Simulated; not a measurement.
## Structures of AlTlF₄: which is lowest?

Plane-wave DFT with scalar-relativistic PAW potentials, cutoff 420 eV, Γ-centred meshes chosen by cell and gap, Gaussian smearing with energies taken to zero width. Every cell was relaxed (cell and atoms) in a run of its own, within the symmetry of its start. Functional: PBE.

Relaxed structures (starts from databases or built by putting these elements on another compound's sites):
A. P4/mmm, 6 atoms in the computed cell, a = 3.704 Å, c = 6.483 Å; sites (symmetry × multiplicity) Al 4/mmm × 1, Tl 4/mmm × 1, F 4mm × 2 + mmm. × 2; start: database
B. I4/mcm, 12 atoms in the computed cell, a = 5.202 Å, c = 13.005 Å; sites (symmetry × multiplicity) Al 4/m.. × 4, Tl -42m × 4, F 4.. × 8 + m.2m × 8; start: database
C. I4_1/amd, 12 atoms in the computed cell, a = 8.209 Å, c = 7.542 Å; sites (symmetry × multiplicity) Al -4m2 × 4, Tl -4m2 × 4, F .m. × 16; start: built

Question: Rank them by energy. Could pressure change the order?

Answer:
| structure | group | E − E(lowest) (meV/atom) | V (Å³/atom) | gap on mesh (eV) |
| --- | --- | --- | --- | --- |
| B | I4/mcm | 0.0 | 14.66 | 4.25 |
| A | P4/mmm | 1.1 | 14.82 | 4.27 |
| C | I4_1/amd | 39 | 21.18 | 5.69 |

B and A are level within the 2 meV/atom that separate runs leave open. The two lowest differ in volume by under 3 %, too little for a first-order estimate of what pressure does to that pair (other pairs aren't weighed here). Other structures may lie lower than all of these, and vibrations aren't counted.

Spin-orbit coupling is left out, which matters for the bands of heavy elements. For Tl, Pb and Bi spin-orbit coupling shifts energies too.

Cost: 3 timed runs behind this (PBE cell relaxation; inputs of 6 to 12 atoms) took 25 s to 2.1 min of wall time each, on one thread of Arm Neoverse V1 or Arm Neoverse V2. Launch command: `dft run input.yaml --threads 1 --pin off --max-ram 2560MiB --backend cpu --events-out ev --progress --plain --runs-dir out`. The hosts were shared, so the times are rough. The program was a development build.
